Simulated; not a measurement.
# Relaxation of Tl2HgGeSe4

Aim: in Tl2HgGeSe4, a borrowed structure type, volume estimated, relax cell and atoms, then read levels, charges and fields where it ends.

Method: DFT, r2SCAN, no spin polarisation, plane waves, PAW.

**Experimental background.**

Tetragonal Tl₂HgGeSe₄ is built from GeSe₄ and HgSe₄ tetrahedra, with thallium sitting in a tetragonal antiprism of selenium at clearly longer distances [1]. X-ray diffraction on a single-phase crystal, grown by the Bridgman–Stockbarger method and then annealed, gives a = 7.9984 ± 0.0002 Å and c = 6.7645 ± 0.0002 Å in space group I-42m [1]. The same cell is quoted in [2], so the two reports count as one determination.

The bond lengths, quoted from earlier diffraction work, are 2.420 ± 0.002 Å for Ge–Se and 2.688 ± 0.002 Å for Hg–Se [1]. The Tl–Se contacts fall into two sets, at 3.323 ± 0.003 and 3.523 ± 0.002 Å [1]. This difference of 0.200 Å within the antiprism is a useful test of relaxed atomic positions, beside the cell itself.

The optical gap is 1.28 eV at 300 K, read from the absorption edge by a Tauc plot of (αhν)^1/2 and reported as indirect [1]. The room-temperature gap used for comparison in [2] is this same value.

Photoemission with Mg Kα radiation places the outer d levels of the heavy cations below the main valence band. On the as-grown surface, Tl 5d₅/₂ and 5d₃/₂ lie at 12.36 and 14.45 eV, each ± 0.05 eV [1]. Gaussian fits to the spectrum of a sputter-cleaned surface, with C 1s set at 284.6 eV, give 12.30 and 14.45 eV for the same pair, and 7.36 and 9.10 eV for Hg 5d₅/₂ and 5d₃/₂ [2]. The two Tl 5d₅/₂ energies thus differ by only 0.06 eV, comparable to the measurement uncertainty. A calculation without spin–orbit coupling will show a single Tl 5d group and a single Hg 5d group in place of these pairs, whose measured splittings are about 2.1 and 1.7 eV.

Linear extrapolation of the valence-band edge puts the Fermi level 0.67 ± 0.05 eV above the valence-band maximum at the cleaned surface [2]. Subtracting this offset from the binding energies measured on that surface refers the d levels to the band maximum, the form best suited to comparison with a computed density of states. The offset itself depends on defects and on the surface, and is not a property of the ideal crystal.

The deeper levels of the as-grown surface are Ge 3d at 30.36, Se 3d at 53.43, Hg 4f₇/₂ at 99.48, Tl 4f₇/₂ at 117.57 and Se 3p₃/₂ at 159.68 eV, all ± 0.05 eV [1].

Raman spectra of the crystal, similar under 532 and 830 nm excitation, have their strongest peak at 196 cm⁻¹ and weaker ones near 110, 160 and 264 cm⁻¹ [1]. Symmetry allows more Raman-active modes than these four peaks, so matching by frequency alone is not unique.

Sources

[1] "Insights from Experiment and Theory on Peculiarities of the Electronic Structure and Optical Properties of the Tl2HgGeSe4 Crystal" (2023, doi:10.1021/acs.inorgchem.3c01756)
[2] "Structural, elastic, electronic, optical and anisotropy properties of newly quaternary Tl2HgGeSe4 via DFPT predictions associated to XPES and RS experiments" (2024, doi:10.1038/s41598-024-67231-2)

The values used for the comparison:

“Structural, elastic, electronic, optical and anisotropy properties of newly quaternary Tl2HgGeSe4 via DFPT predictions associated to XPES and RS experiments”, 2024, pmc:11251278 quotes, for a bulk crystal of Tl2HgGeSe4: lattice constant a 7.9984 ± 0.0002 Å.

The results are compared with them further down.

### Step 1. The cell

It takes space group I-42m (No. 121, tetragonal). Conventional cell: a = 8.028 Å, b = 8.028 Å, c = 6.790 Å, α = 90.00°, β = 90.00°, γ = 90.00°. Around Tl (site symmetry 222) lie 8 Se at 3.33 to 3.50 Å and 2 Tl at 3.40 Å. Around Hg (site symmetry -42m) lie 4 Se at 2.73 Å. Ge (site symmetry -42m) has 4 Se at 2.51 Å as nearest neighbours. Se (site symmetry m) has 1 Ge at 2.51 Å and 1 Hg at 2.73 Å and 4 Tl at 3.33 to 3.50 Å as nearest neighbours.

Its coordinates follow in the input file.

It starts from an earlier solution of the starting cell (checkpoint.read).

### Step 2. The relaxation

input.yaml

```yaml
crystal:
  lattice:
    - [-4.01408, 4.01408, 3.395092]
    - [4.01408, -4.01408, 3.395092]
    - [4.01408, 4.01408, -3.395092]
  atoms:
    - { symbol: Tl, position: [0.5, 0.0, 0.5] }
    - { symbol: Tl, position: [0.0, 0.5, 0.5] }
    - { symbol: Hg, position: [0.5, 0.5, 0.0] }
    - { symbol: Ge, position: [0.0, 0.0, 0.0] }
    - { symbol: Se, position: [0.40113, 0.40113, 0.35148] }
    - { symbol: Se, position: [0.59887, 0.95035, 0.0] }
    - { symbol: Se, position: [0.04965, 0.04965, 0.64852] }
    - { symbol: Se, position: [0.95035, 0.59887, 0.0] }
  symmetry: { tolerance: 0.0003 }
kpoints:
  mp_grid: { grid: [6, 6, 6], shift: [0, 0, 0] }
magnetization:
  spin_polarized: false
scf:
  occupations: { method: fermi_dirac }
  lower_state_search: "off"
hamiltonian:
  pseudopotentials: { kind: paw }
  xc: r2scan
basis:
  ecutwfc: 500
  fft_grid_basis: typed
relax:
  max_steps: 80
  cell: { p_target: 0.0 }
output:
  forces: true
  stress: true
  eigenvalues: true
  bader: true
  populations: true
  elf: true
  write_potential: true
  volumetric_format: npy
  dos:
    e_range: [-12, 8]
    de: 0.05
    projected: { site_lists: { Ge: [Ge], Hg: [Hg], Se: [Se], Tl: [Tl] } }
  write_density: true
checkpoint:
  read: saved_state
```

On the command line:

```sh
dft run input.yaml --threads 2 --pin off --max-ram 2560MiB --backend cpu --events-out ev --progress --plain --runs-dir out
```

Standard output (excerpt; [...] marks lines left out):

```text
Warning: RAYON_NUM_THREADS=2 ignored (pool sized by the plan → 2); use --threads N
[...]
Pseudopotentials: kind: paw
Pseudopotential: Tl, paw, valence charge 13, recommended cutoff 500 eV (meta_gga), Tl.paw
Pseudopotential: Hg, paw, valence charge 20, recommended cutoff 500 eV (meta_gga), Hg.paw
Pseudopotential: Ge, paw, valence charge 14, recommended cutoff 500 eV (meta_gga), Ge.paw
Pseudopotential: Se, paw, valence charge 16, recommended cutoff 500 eV (meta_gga), Se.paw
Functional definition: r2SCAN
[...]
Crystal: 8 atoms, lattice volume = 218.818 Å³
Basis set: ecut = 500 eV, 5561 PW (Γ), exchange–correlation on 200×200×200 points (64 copies of the dense FFT grid, shifted against one another)
Bands: 75, of which v1, the nominal top of the filled ones, is band 62 counted from 1 (61 counted from 0)
Symmetry: 8 space group operations
Space group: I-42m (ITA 121), of the structure as read, at distance tolerance 1.8e-3 Å
k-points: 30 of 216 (time reversal used)
[...]
SCF iter   1: F=-62963.339211 eV  HF=-62963.338051 eV  |F-HF|=1.16e-3  |Δ(HF+E_count)|=         —  Δρ=5.10e-4  dr2=2.81e-4  dr2_τ=1.39e-4  ethr=2.28e-7  ⟨swp⟩=3.0  Hψ=13519  notcnv=0
[...]
relax step   1: F+E_penalty+E_count = -62963.33927868 eV  Δ(F+E_penalty+E_count) = +0.000e0 eV  max|allowed force component| = 6.788e-1 eV/Å  Δτ_max = 0.0000 Å  P = -1.688 GPa  Ω = 218.818 Å³  (5 SCF iters, dr2 threshold 1.00e-7 eV, accepted)
[...]
relax step   3: F+E_penalty+E_count = -62963.67295219 eV  Δ(F+E_penalty+E_count) = -6.136e-2 eV  max|allowed force component| = 7.435e-2 eV/Å  Δτ_max = 0.0655 Å  P = -0.176 GPa  Ω = 223.547 Å³  energy of the carried Pulay correction = -5.275e-4 eV  (6 SCF iters, dr2 threshold 8.00e-7 eV, accepted)
[...]
relax step   4: F+E_penalty+E_count = -62963.67601194 eV  Δ(F+E_penalty+E_count) = -3.060e-3 eV  max|allowed force component| = 5.861e-3 eV/Å  Δτ_max = 0.0124 Å  P = +0.009 GPa  Ω = 224.039 Å³  energy of the carried Pulay correction = -5.816e-4 eV  (5 SCF iters, dr2 threshold 3.46e-7 eV, accepted)
```

### Step 3. The output, continued

Output, continued (excerpt; [...] marks lines left out):

```text
[...]
SCF iter   1: F=-62963.676685 eV  HF=-62963.676034 eV  |F-HF|=6.51e-4  |Δ(HF+E_count)|=         —  Δρ=1.56e-4  dr2=1.27e-6  dr2_τ=1.74e-6  ethr=1.17e-7  ⟨swp⟩=3.0  Hψ=13676  notcnv=0
[...]
SCF iter   6: F=-62963.676624 eV  HF=-62963.676624 eV  |F-HF|=0.00e0  |Δ(HF+E_count)|=   1.48e-9  Δρ=1.29e-7  dr2=3.01e-11  dr2_τ=3.87e-12  ethr=1.00e-12  ⟨swp⟩=6.7  Hψ=10286  notcnv=0
[...]
relax step   5: F+E_penalty+E_count = -62963.67662441 eV  Δ(F+E_penalty+E_count) = -6.125e-4 eV  max|allowed force component| = 5.826e-3 eV/Å  Δτ_max = 0.0000 Å  P = +0.011 GPa  Ω = 224.039 Å³  stress off target by 2.22e-2 GPa  SCF on the basis re-selected at this cell (its energy is not [...]
SCF converged after 6 iterations
Free energy (F): -62963.676624 eV
[...]
E sigma→0 (E₀):  -62963.676434 eV
Entropy (-TS):   -0.000382 eV (-0.048 meV/atom)
Fermi energy:    8.056702 eV
[...]
    - { symbol: Se, position: [0.37822135686146535, 0.37822135686146535, 0.32894909724273186] }
    - { symbol: Se, position: [0.6217786431385345, 0.9507277403812663, 0.0] }
    - { symbol: Se, position: [0.049272259618733605, 0.049272259618733605, 0.6710509027572683] }
    - { symbol: Se, position: [0.9507277403812663, 0.6217786431385345, 0.0] }
--- Löwdin populations: 8 sites ---
  site symbol       q [e]
     0     Tl     12.8563
     1     Tl     12.8563
     2     Hg     18.9131
     3     Ge     13.5088
     4     Se     16.3749
     5     Se     16.3749
     6     Se     16.3749
     7     Se     16.3749
  spilling = 0.002953 (of n_electrons = 124.000000)
--- Bader charges: 8 sites ---
  site symbol  charge [e]  shift [e]
     0     Tl      0.5854     0.0000
     1     Tl      0.5854     0.0000
     2     Hg      0.4360     0.0004
     3     Ge      1.0309     0.0005
     4     Se     -0.6594     0.0002
     5     Se     -0.6594     0.0002
     6     Se     -0.6594     0.0002
     7     Se     -0.6594     0.0002
  estimated error of the sums over rays = 3.6e-4 e
```

It took 2.5 min on 2 threads of an x86-64 CPU, shared host; peak memory 1.4 GiB.

The steps of the relaxation:

| step | energy from step 1 (eV/cell) | largest force component (eV/Å) | pressure (GPa) | volume (Å³) |
| --- | --- | --- | --- | --- |
| 1 | 0.0000 | 0.6788 | -1.69 | 218.82 |
| 2 | -0.2723 | 0.4090 | 1.28 | 223.74 |
| 3 | -0.3337 | 0.0744 | -0.18 | 223.55 |
| 4 | -0.3367 | 0.0059 | 0.01 | 224.04 |
| 5 | -0.3373 | 0.0058 | 0.01 | 224.04 |

Step 1 is the start. Step 5 repeats the geometry before on a plane-wave basis chosen anew for that cell, so the energy can jump there without any move; the table keeps such jumps.

| input's cell | before | after | change |
| --- | --- | --- | --- |
| a (Å) | 6.615 | 6.665 | +0.8 % |
| b (Å) | 6.615 | 6.665 | +0.8 % |
| c (Å) | 6.615 | 6.665 | +0.8 % |
| α (°) | 105.28 | 105.36 | +0.09° |
| β (°) | 105.28 | 105.36 | +0.09° |
| γ (°) | 118.24 | 118.05 | -0.19° |
| volume (Å³/atom) | 27.35 | 28.00 | +2.4 % |

The largest move, 0.15 Å, apart from the change of the cell, is shared by several atoms, Se7 among them.

### Step 4. Density of states

Counts of states in windows (eV from the Fermi level; tetrahedra), total and projected:

| from | to | total | Ge p | Hg d | Se p | Tl s | Tl p |
| --- | --- | --- | --- | --- | --- | --- | --- |
| -9.0 | -8.0 | 2.00 | 0.00 | 0.19 | 0.60 | 0.05 | 0.03 |
| -8.0 | -7.0 | 8.22 | 0.08 | 7.17 | 0.54 | 0.24 | 0.05 |
| -7.0 | -6.0 | 3.63 | 0.02 | 1.84 | 0.39 | 1.05 | 0.11 |
| -6.0 | -5.0 | 3.31 | 0.14 | 0.18 | 1.15 | 0.98 | 0.20 |
| -5.0 | -4.0 | 3.38 | 0.61 | 0.07 | 1.88 | 0.26 | 0.19 |
| -4.0 | -3.0 | 3.49 | 0.66 | 0.06 | 1.94 | 0.44 | 0.15 |
| -3.0 | -2.0 | 5.56 | 0.09 | 0.11 | 4.43 | 0.14 | 0.60 |
| -2.0 | -1.0 | 7.72 | 0.05 | 0.20 | 6.57 | 0.40 | 0.30 |
| -1.0 | 0.0 | 0.68 | 0.00 | 0.02 | 0.53 | 0.11 | 0.01 |
| 0.0 | 1.0 | 0.34 | 0.01 | 0.00 | 0.09 | 0.00 | 0.13 |
| 1.0 | 2.0 | 3.46 | 0.11 | 0.01 | 1.30 | 0.04 | 0.76 |
| 2.0 | 3.0 | 3.46 | 0.27 | 0.01 | 0.75 | 0.06 | 1.62 |
| 3.0 | 4.0 | 4.79 | 0.87 | 0.01 | 0.74 | 0.05 | 2.15 |

On the mesh the valence top lies at -0.55 eV and the conduction bottom at 0.55 eV on this scale.

### Step 5. How the electrons are shared

Gathered by element (positive charge: electrons given up): Löwdin charges also hold the electrons that the projection spills.

| element | atoms | Bader charge (e) | Bader volume (Å³) | Löwdin charge (e) |
| --- | --- | --- | --- | --- |
| Tl | 2 | +0.59 | 28.7 | +0.14 |
| Hg | 1 | +0.44 | 25.0 | +1.09 |
| Ge | 1 | +1.03 | 15.4 | +0.49 |
| Se | 4 | -0.66 | 31.6 | -0.38 |

The Löwdin projection spills 0.3 % of the electrons and depends on the orbitals chosen; where it disagrees with Bader's partition, neither is an observable.

### Step 6. Real-space fields

Maps in the plane spanned by a and b at height 0.000 along c (axes of the input's cell), one cell: a runs left to right (20 points from zero), b bottom to top (20 points), 118° apart. Inside the augmentation spheres the fields are the smooth ones.

Valence density. Ten steps from '0' (0.02 e/Å³) to '9' (57.20 e/Å³), finer at the low end (step k begins (100^(k/10) - 1)/99 of the way up):
```
73100000002598421137
21000000012675211123
11000000012332100011
11100000011111000011
22100000001110000012
53100000000110000124
74100000001221001258
62100000124542111379
21000000256652111365
10000001467641011222
00000002566520001110
00000002454210000000
00000001221000000000
00000000000000000000
00000000000000000000
00000000000000000000
01100000000000000000
23210000000011111001
77310000000124321113
97200000001267521127
```

ELF. Ten even steps from '0' (0.01) to '9' (0.83):
```
01331000589611588520
34541001688525887422
68752001689888764345
98764001689997522478
88886101577753112688
58996001332222115785
38995001223443237851
69982002345654259821
99940023567764279856
99500134579753279989
85000134677642378888
20000134565532356665
00000123444321111110
00000112333200000000
01111111111000010000
23332100000025664211
33333100000489986543
22233100005999987753
00233100059998888841
90232000289963589630
```

Atoms within 0.2 Å of the plane, in fractions of a and b: Hg at (0.50, 0.50), Ge at (0.00, 1.00), Se at (0.62, 0.95), Se at (0.95, 0.62).

### Step 7. Results

```
                                      quantity                                                                         value
                                         moves                                                                             3
                                 energy gained                                                                 42.1 meV/atom
                                  largest move                                                                   0.15 Å (Se)
          space group (0.01 Å), before / after                                                                 I-42m / I-42m
                                          cell  a = 6.665 Å, b = 6.665 Å, c = 6.665 Å, α = 105.36°, β = 105.36°, γ = 118.05°
                                        volume                                                        28.00 Å³/atom (+2.4 %)
                           pressure at the end                                                                      0.01 GPa
formation energy (elements from separate runs)                                                                 -0.41 eV/atom
                                    gap (mesh)                                                               1.09 eV, direct
                                 Bader charges                                      Tl +0.59, Hg +0.44, Ge +1.03, Se -0.66 e
```

What this shows: The volume grew by 2.4 %, and the largest move of an atom is 0.15 Å apart from the change of the cell; the energy fell by 42.1 meV per atom. The run held to 8 symmetry operations, so a lower structure without them is not ruled out. The levels show a gap of 1.09 eV, direct at the points sampled; within 0.7 eV of the edges the states project mainly on Se p (82 %) below and Se p (33 %), Tl p (26 %) and Hg s (18 %) above. Spin-orbit coupling is left out, and with elements this heavy it can move the gap by tenths of an eV. By Bader's partition Ge gives up most (+1.03 e) and Se takes most (-0.66 e). Set against separate runs on the elements (Tl hcp, alpha-Hg (rhombohedral), Ge diamond, Se trigonal (grey) selenium), it forms at -0.41 eV per atom, so it holds against falling apart into elements.

Against the measured lattice constant a of Tl2HgGeSe4, 7.9984 Å (quoted in “Structural, elastic, electronic, optical and anisotropy properties of newly quaternary Tl2HgGeSe4 via DFPT predictions associated to XPES and RS experiments”, 2024, pmc:11251278), the calculated 8.081 Å is off by +1.0 %. The calculation has no thermal expansion or zero-point motion, which count for tenths of a per cent.
